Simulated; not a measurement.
# CuPt: relaxation of cell and atoms with RPBE

CuPt:

```
Pt Cu
1.0
     1.36230    0.78652    4.24445
    -1.36230    0.78652    4.24445
     0.00000   -1.57305    4.24445
Pt Cu
1 1
Cartesian
  0.0000 0.0000 6.3667
  0.0000 0.0000 0.0000
```

The cell comes from a database or a generator and needn't be the stable form of this composition.

| Quantity | Value |
| --- | --- |
| Program | unnamed code |
| Task | relaxation of cell and atoms |
| Functional | RPBE |
| Potentials or basis | built-in PAW |
| Cutoff | 420 eV (not typed: the program's choice for these potentials) |
| k mesh | 11 × 11 × 11 |
| Occupations | fermi-dirac, width 0.05 eV |
| Spin | no spin polarisation |

```yaml
Relaxed_volume: 14.35 Å³/atom
Relaxed_cell: a = 4.618 Å, b = 4.618 Å, c = 4.618 Å, α = 34.84°, β = 34.84°, γ = 34.84°
Space_group_after_relaxing_to_0.05_Å: R-3m (No. 166)
Energy_gained_by_relaxing: 21.1 meV/atom
Ionic_steps: 6
Pressure_after_relaxing: 0.0 GPa
Band_gap_on_the_k_mesh: none (metal or under the smearing width)
```

Step by step:
```csv
step,energy change (eV),largest force (eV/Å),volume (Å³)
1,0.0000,0.0000,27.29
2,-0.0359,0.0000,29.14
3,-0.0412,0.0000,28.73
4,-0.0414,0.0000,28.68
5,-0.0415,0.0000,28.69
6,-0.0423,0.0000,28.69
```

Final structure:
```yaml
crystal:
  lattice:
    - [1.38253, 0.79820, 4.33365]
    - [-1.38253, 0.79820, 4.33365]
    - [0.00000, -1.59641, 4.33365]
  atoms:
    - { symbol: Pt, position: [0.50000, 0.50000, 0.50000] }
    - { symbol: Cu, position: [0.00000, 0.00000, 0.00000] }
```

Levels at points of the mesh, in eV from the Fermi level:
```
           k point  band 17  band 18  band 19  band 20  band 21  band 22
(0.00, 0.00, 0.00)    -1.53    -0.25    -0.25     0.12     5.59    15.53
```

It took 42 s on 2 threads of Intel(R) Xeon(R) Processor @ 2.50GHz (Skylake/Cascade Lake) (shared host), peak memory 0.42 GiB.

Caveat: the plane-wave basis is chosen anew once the cell has moved, so the energies of steps on either side of that aren't comparable; the PAW data sets come from PBE, with cores solved anew for the run's functional, which leaves a small shift of forces and pressure. The run has no spin-orbit coupling, so splittings on Pt are missing.
